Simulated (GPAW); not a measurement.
Runs of GPAW 26.7.0 on HgS. It takes space group Fm-3m (No. 225, cubic). The conventional cell has a = 5.582 Å, b = 5.582 Å, c = 5.582 Å, α = 90.00°, β = 90.00°, γ = 90.00°. Hg (site symmetry m-3m) has 6 S at 2.79 Å as nearest neighbours. S (site symmetry m-3m) is surrounded by 6 Hg at 2.79 Å. Measurements of this composition are mostly on another form, of space group No. 152.

```tsv
task	level	potentials or basis	spin	k mesh	cutoff (eV)	hybrids on these orbitals	band path	band points	data set	spin axis theta (degrees)	mesh quality	gap on the mesh (eV)	pressure (GPa)	V0 of scaled cells (Å³/atom)	B0 (GPa)
one-shot levels on a semilocal density	LDA	the program's PAW data sets (release 1.2.1) made for this functional, pw	off	5 × 5 × 5	500	["HSE06", "PBE0", "B3LYP"]	-	-	-	-	coarse	none	-6.5	-	-
equation of state	PBE+D4	GPAW PAW data sets (gpaw-data 1.2.1), pw	off	7 × 7 × 7	600	-	-	-	-	-	not flagged	-	-	(a)	76
band structure	PBE	GPAW PAW data sets (gpaw-data 1.2.1), newer versions, pw	off	7 × 7 × 7	600	-	GXWKGLUWLK,UX	80	S v3	-	not flagged	-	-0.1	-	-
equation of state	PBE	PAW data sets generated in the run's folder for this functional, pw	off	7 × 7 × 7	600	-	-	-	-	-	not flagged	-	-	21.72	(b)
band structure	PBE	PAW data sets generated in the run's folder for this functional, pw	off	7 × 7 × 7	600	-	GXWKGLUWLK,UX	100	-	-	not flagged	-	-0.1	-	-
band structure	LDA	the program's PAW data sets (release 1.2.1) made for this functional, pw	SOC, no magnetisation	7 × 7 × 7	600	-	GXWKGLUWLK,UX	60	-	54.7	not flagged	-	-6.6	-	-
band structure	LDA	the program's PAW data sets (release 1.2.1) made for this functional, newer versions, pw	off	7 × 7 × 7	600	-	GXWKGLUWLK,UX	100	S v3	-	not flagged	-	-6.6	-	-
equation of state	PBE+D3	GPAW PAW data sets (gpaw-data 1.2.1), pw	off	7 × 7 × 7	600	-	-	-	-	-	not flagged	-	-	20.95	79
equation of state	RPBE	the program's PAW data sets (release 1.2.1) made for this functional, pw	off	7 × 7 × 7	600	-	-	-	-	-	not flagged	-	-	22.60	57
single point	TB-mBJ	GPAW PAW data sets for LDA (gpaw-data 1.2.1), pw	off	7 × 7 × 7	600	-	-	-	-	-	not flagged	none	-	-	-
band structure	r2SCAN	GPAW PAW data sets (gpaw-data 1.2.1), pw	SOC, no magnetisation	7 × 7 × 7	600	-	GXWKGLUWLK,UX	80	-	90	not flagged	-	(c)	-	-
```

Alike in all rows: cell as given; smearing fermi-dirac 0.05 eV.

Question: Estimate the missing entries.

Answer: (a) 20.88; (b) 67; (c) -1.7.

Caveats: some runs use coarse meshes; spin-orbit coupling is left out, which moves the levels of the heavy elements (some runs); spin-orbit coupling was added after a scalar SCF, so levels and gaps hold it while energy, forces, pressure and moments don't (some runs); this program's spin-orbit splittings come out too wide for heavy elements (some runs); the PAW data sets were made with another functional, which shifts forces and pressure a little (some runs); the cutoff is short for stress and forces, so pressures can be off by a GPa or more (some runs); one-shot exact exchange on a metal's smeared states is rough (some runs); a model potential gives levels but no total energy (some runs).

A k mesh can miss the band edges, and rows without SOC leave out spin-orbit coupling on Hg.

A gap of «none» marks a metal or a gap under the smearing width.

Run times: 11 timed runs behind this (inputs of 2 atoms) took 33 s to 9.8 min of wall time each (median 74 s), on one thread of Arm Neoverse V2. Of these: LDA band structure (2 runs), 33 to 52 s each; TB-mBJ single point, 43 s; PBE+D4 equation of state, 74 s; PBE+D3 equation of state, 76 s; RPBE equation of state, 79 s; r2SCAN band structure, 1.9 min. This isn't a like-for-like benchmark. The hosts were shared, so the times are rough.
